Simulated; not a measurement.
# What moves the field gradients of SiO2?

Cell of run 1: an entry of the Crystallography Open Database (COD; perhaps a calculated or model structure), atoms as given.

Space group Ima2 (No. 46); a = 10.2170, b = 7.9579, c = 4.9565 Å.

```csv
site,Wyckoff,site symmetry,x,y,z
Si,8c,1,0.8982,0.3566,0.5000
O5,8c,1,0.9207,0.1906,0.3152
O9,4b,m..,0.7500,0.4245,0.4584
O11,4a,..2,0.5000,0.0000,0.9057
```

One atom of each set is listed; the run and its k-mesh use a cell of 12 atoms with edges of 6.93, 6.93, 6.93 Å.

Relaxed positions (PBE, cell held):

Si (0.8972, 0.3580, 0.5002)
O5 (0.9194, 0.1911, 0.3153)
O9 (0.7500, 0.4317, 0.4544)
O11 (0.5000, 0.0000, 0.9093)

All runs are DFT with the program (plane waves and PAW, scalar-relativistic unless spin–orbit coupling is named, Γ-centred meshes, Fermi–Dirac smearing where given) in this cell.

Run 1: PBE, gradients read without the response of the cores, atoms as given; 420 eV, 5×5×5 k-points, smearing 0.02 eV.
Run 2: PBE, gradients read without the response of the cores, atoms relaxed; 420 eV, 5×5×5 k-points, smearing 0.02 eV.
Run 3: r2SCAN, gradients read without the response of the cores, at the relaxed atoms; 500 eV, 5×5×5 k-points, smearing 0.02 eV.

```json
{"run": "1", "Si V_zz (η)": "0.66 (0.86)", "O5 V_zz (η)": "9.08 (0.34)", "O9 V_zz (η)": "9.20 (0.27)"}
{"run": "2", "Si V_zz (η)": "-0.62 (0.80)", "O5 V_zz (η)": "9.14 (0.32)", "O9 V_zz (η)": "8.89 (0.35)"}
{"run": "3", "Si V_zz (η)": "?", "O5 V_zz (η)": "?", "O9 V_zz (η)": "?"}
```

V_zz in 10²¹ V/m²; 3 of the 4 sets of like atoms are followed.

Q: Estimate the row of run 3.

A: Si: -0.62 (0.78); O5: 9.08 (0.32); O9: 8.82 (0.35). It lies nearest to run 2, from whose tensors on these sites it differs by 0.08 at most (largest principal value of the difference, on O9). Taken one at a time, the positions of the atoms (as given or relaxed) move the tensors on these sites by up to 0.47 (largest principal value of the change, on O9), the functional (r2SCAN with its higher cutoff) by 0.08 (O9). On some sites the largest principal value moves to another axis from run to run, and the sign of V_zz can flip with it. On Si η is near 1, so the change of sign is little more than a relabelling of axes.

In runs 1, 3 the atoms aren't at the calculated equilibrium (largest force 0.41, 0.45 eV/Å).

Time and hardware: 3 timed runs behind this (inputs of 12 atoms) took 9.1 to 18 s of wall time each, on one thread of AMD EPYC 9R45 (Zen 5). Launch command: `dft run input.yaml --threads 1 --pin off --max-ram 3072MiB --backend cpu --events-out ev --progress --plain --runs-dir out`. The hosts were shared, and the program was a development build.
